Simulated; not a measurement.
## Which way does GeS + GaSe ⇌ GeSe + GaS run?

Plane-wave DFT with scalar-relativistic PAW potentials, cutoff 420 eV, Γ-centred meshes chosen by cell and gap, Gaussian smearing with energies taken to zero width. Every cell was relaxed (cell and atoms) in a run of its own, within the symmetry of its start. Functional: PBE+D3(BJ).

Total energies hold large constants for each element; a whole number of eV per atom of each element is taken off below, which cancels in a balanced reaction.

| compound | lowest structure computed | structures tried | V (Å³/atom) | gap on mesh (eV) | E (eV per formula unit, common shift removed) |
| --- | --- | --- | --- | --- | --- |
| GeS | Pnma | 2 | 21.36 | 1.24 | -1.2340 |
| GaSe | R3m | 4 | 24.45 | 0.81 | -1.8391 |
| GeSe | Pnma | 3 | 23.53 | 0.73 | -1.2273 |
| GaS | P6_3/mmc | 3 | 21.52 | 1.54 | -1.9112 |

Q: Work out the reaction energy at 0 K.

A: ΔE = E(GeSe) + E(GaS) − E(GeS) − E(GaSe) = -0.065 eV, or -6.3 kJ per mole of reaction (-16.4 meV/atom). The right side is lower: Ge takes Se and Ga takes S. All four are computed as solids; where they are solids at ordinary conditions entropy changes little. A lower structure that wasn't tried would shift the value, and mixed crystals may lie lower than either side.

An atom lies near a switch of its D3 coefficient C6 between reference coordination numbers, so the dispersion energy changes steeply there and can make or shift the minimum.

Timing: 4 timed runs behind this (PBE+D3(BJ) cell relaxation; inputs of 4 to 8 atoms) took 16 s to 4.3 min of wall time each, on 1 to 2 threads of various AMD EPYC and Arm Neoverse processors. Launch command of the longest: `dft run input.yaml --threads 2 --pin off --max-ram 5120MiB --backend cpu --events-out ev --progress --plain --runs-dir out`. The hosts were shared, so the times are rough. The program was a development build.
